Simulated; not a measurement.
## Ca₂Bi: all-electron results

```
CELL_PARAMETERS angstrom
-2.36000 2.36000 8.27000
2.36000 -2.36000 8.27000
2.36000 2.36000 -8.27000
ATOMIC_POSITIONS crystal
Ca 0.50000 0.00000 0.50000
Ca 0.00000 0.50000 0.50000
Ca 0.33400 0.33400 0.00000
Ca 0.66600 0.66600 0.00000
Bi 0.14000 0.14000 0.00000
Bi 0.86000 0.86000 0.00000
```

Atom numbers follow the list: Ca1, Ca2, Ca3, Ca4, Bi5, Bi6.

The cell is COD entry 9008354, as deposited and not checked against the literature; nothing was relaxed.

Spin–orbit coupling is left out, though it moves levels of the heavy atoms by tenths of an eV or more.

Computed with DFT, PBE, all-electron LAPW, scalar-relativistic.

Settings: a Γ-centred 8×8×10 k mesh, Fermi–Dirac smearing of 0.03 eV, basis error target 1 meV/atom, no spin polarisation; this mesh doesn't keep the crystal's whole symmetry, which leaves small spurious terms.

```
Löwdin charges (with 1.66 e of the cell spilling out of the atomic basis, so their sizes and signs hang on that basis) : Ca1 1.19, Ca3 1.43, Bi5 -1.79 e
Stress xx, yy, zz (compression positive)                                                                               : 3.28, 3.28, 3.45 GPa
Band gap                                                                                                               : none at this level of theory (metallic, semimetallic, or a small gap that the functional closes)
Density of states at the Fermi level (0.2 eV bin)                                                                      : 0.69 states/eV per cell
Volume per atom                                                                                                        : 30.71 Å³
```

Question: Give the computed value. Largest force.

Answer: 0.474 eV/Å on Ca3.

Question: Give the computed value. Pressure at this cell.

Answer: 3.34 GPa.

Time and hardware: the run behind this (6 atoms in its input) needed 2.7 min of wall time on 2 threads (processor not recorded). The program was a development build.
